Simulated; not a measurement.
Crystal: NaTiO2.

```
CELL_PARAMETERS angstrom
1.50659 0.86983 5.39905
-1.50659 0.86983 5.39905
0.00000 -1.73966 5.39905
ATOMIC_POSITIONS crystal
Ti 0.50000 0.50000 0.50000
Na 0.00000 0.00000 0.00000
O 0.23620 0.23620 0.23620
O 0.76380 0.76380 0.76380
```

The cell comes from a database or a generator and needn't be the stable form of this composition.

Base run:

| Item | Value |
| --- | --- |
| Program | unnamed code |
| Functional | PBEsol |
| Potentials or basis | all-electron LAPW, scalar-relativistic |
| Cutoff | 339 eV |
| Density cutoff | 1357 eV |
| Basis error allowed | 0.002 eV/atom |
| k mesh | 10 × 10 × 10 |
| Occupations | fermi-dirac, width 0.05 eV |
| Spin | no spin polarisation |

Its results: band gap on the k mesh none (metal or under the smearing width); pressure -3.9 GPa; largest force 0.034 eV/Å.

Q: After a change of settings the same cell gave: band gap on the k mesh none (metal or under the smearing width); pressure 0.9 GPa; largest force 0.109 eV/Å. Which change was it?
A. hubbard terms from none to Ti d U = 6 eV
B. hubbard terms from none to Ti d U = 2 eV
C. potentials or basis from all-electron LAPW, scalar-relativistic to all-electron PAW datasets made for the crystal
D. basis error allowed from 0.002 eV/atom to 0.001 eV/atom

A: A.

Caveats: an odd number of electrons without spin polarisation forces a metal; a magnetic or distorted state may lie lower; semilocal functionals often make such compounds metallic where correlation or magnetic order opens a gap, which also shifts bond lengths (some runs); U is the effective U less J, on atomic orbitals that reach past the spheres (some runs); U without spin polarisation on a metal has little footing (some runs).

Not every run made on this cell is shown here.

Cost: 10 timed runs behind this (inputs of 4 atoms) took 7.3 to 41 s of wall time each (median 29 s), on 2 threads of Arm Neoverse V1 or Arm Neoverse V2. Launch command: `dft run input.yaml --threads 2 --pin off --max-ram 8192MiB --backend cpu --events-out ev --progress --plain --runs-dir out`. The hosts were shared with other jobs. The program was a development build.
